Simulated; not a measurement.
LaP:

```
CELL_PARAMETERS angstrom
0.00000 3.01250 3.01250
3.01250 0.00000 3.01250
3.01250 3.01250 0.00000
ATOMIC_POSITIONS crystal
La 0.00000 0.00000 0.00000
P 0.50000 0.50000 0.50000
```

```yaml
Program: an electronic-structure code
Task: relaxation of cell and atoms
Functional: revPBE
Dispersion: D3(BJ)
Potentials_or_basis: built-in PAW
Cutoff: "420 eV (not typed: the program's choice for these potentials)"
k_mesh: 8 × 8 × 8
Occupations: fermi-dirac, width 0.05 eV
Spin: no spin polarisation
```

At the start: volume 27.34 Å³/atom.

How do energy, volume and symmetry change on relaxing?

It ends after 4 steps and the volume is 26.51 Å³/atom (-3.0 %); space group Fm-3m (No. 225, to 0.05 Å).

The path:
```
step  energy change (eV)  largest force (eV/Å)  volume (Å³)
   1              0.0000                0.0000        54.68
   2             -0.0119                0.0000        53.08
   3             -0.0119                0.0000        53.02
   4             -0.0119                0.0000        53.02
```

Final structure:
```xyz
2
Lattice="0.0000 2.9817 2.9817 2.9817 0.0000 2.9817 2.9817 2.9817 0.0000" Properties=species:S:1:pos:R:3 pbc="T T T"
La    0.0000    0.0000    0.0000
P     2.9817    2.9817    2.9817
```

Caveat: the plane-wave basis is chosen anew once the cell has moved, so the energies of steps on either side of that aren't comparable; the PAW data sets come from PBE, with cores solved anew for the run's functional, which leaves a small shift of forces and pressure.

The revPBE+D3(BJ) cell relaxation behind this (2 atoms in its input) needed 1.9 s (wall time) on 2 threads of Intel Xeon 6975P-C (Granite Rapids), with a peak memory of 0.38 GiB. The command was `dft run input.yaml --threads 2 --pin off --max-ram 5632MiB --backend cpu --events-out ev --progress --plain --runs-dir out`. The host was shared, so the time is rough. The program was a development build.
